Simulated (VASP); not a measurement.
The system is Cs2AgSbCl6.

```
Cs Sb Ag Cl
1.0
     0.00000    5.33200    5.33200
     5.33200    0.00000    5.33200
     5.33200    5.33200    0.00000
Cs Sb Ag Cl
2 1 1 6
Direct
  0.75000 0.75000 0.75000
  0.25000 0.25000 0.25000
  0.00000 0.00000 0.00000
  0.50000 0.50000 0.50000
  0.75373 0.75373 0.24627
  0.24627 0.24627 0.75373
  0.75373 0.24627 0.75373
  0.24627 0.75373 0.75373
  0.24627 0.75373 0.24627
  0.75373 0.24627 0.24627
```

```yaml
Program: VASP 6.6.1
Task: single point
Functional: PBE
Potentials_or_basis: VASP PAW PBE potentials, release 64 (Cs_sv, Sb, Ag, Cl)
Cutoff: 520 eV
k_mesh: 5 × 5 × 5
Occupations: fermi-dirac, width 0.05 eV
Spin: no spin polarisation
```

On this cell: pressure 1.6 GPa; largest force 0.224 eV/Å; band gap on the k mesh 1.54 eV, indirect (least direct gap 2.39 eV).

The same run follows on a disturbed copy (atoms moved at random, drawn with an rms of 0.05 Å):

```
Cs Sb Ag Cl
1.0
     0.00000    5.33200    5.33200
     5.33200    0.00000    5.33200
     5.33200    5.33200    0.00000
Cs Sb Ag Cl
2 1 1 6
Direct
  0.74621 0.74841 0.75428
  0.24176 0.25058 0.26078
  0.00343 0.99798 0.00177
  0.50350 0.50105 0.49931
  0.75769 0.75206 0.24457
  0.24281 0.24864 0.75755
  0.76002 0.24711 0.74748
  0.24423 0.75357 0.75356
  0.24331 0.75252 0.24853
  0.75802 0.25647 0.24674
```

Problem. What does the disturbed cell give?

Solution. The energy moves by +1.4 meV/atom; pressure 1.6 GPa; largest force 0.307 eV/Å; band gap on the k mesh 1.51 eV, indirect (least direct gap 2.36 eV).

Forces in eV/Å, atoms in the order of the input:
```
Cs  -0.001 -0.002  0.026
Cs  -0.053  0.007  0.048
Sb   0.150 -0.215  0.002
Ag   0.035  0.006 -0.051
Cl   0.067 -0.028 -0.212
Cl  -0.044  0.037  0.280
Cl   0.057 -0.119 -0.047
Cl  -0.150  0.036  0.026
Cl  -0.005  0.306  0.018
Cl  -0.056 -0.027 -0.089
```

Stress tensor (GPa, compression positive):
```
 1.29 -0.02 -0.06
-0.02  1.64  0.02
-0.06  0.02  1.72
```

Caveats: spin-orbit coupling is left out, which moves the levels of the heavy elements; an odd mesh through Γ misses points on the zone boundary, where band edges often lie.

Of two timed runs behind this (PBE single point; inputs of 10 atoms), the shorter took 2.2 min of wall time and the longer 12 min, on one MPI rank of AMD EPYC 9R45 (Zen 5). Launch command: `mpirun -np 1 vasp_std > vasp.out`. The hosts were shared, so the times are rough.
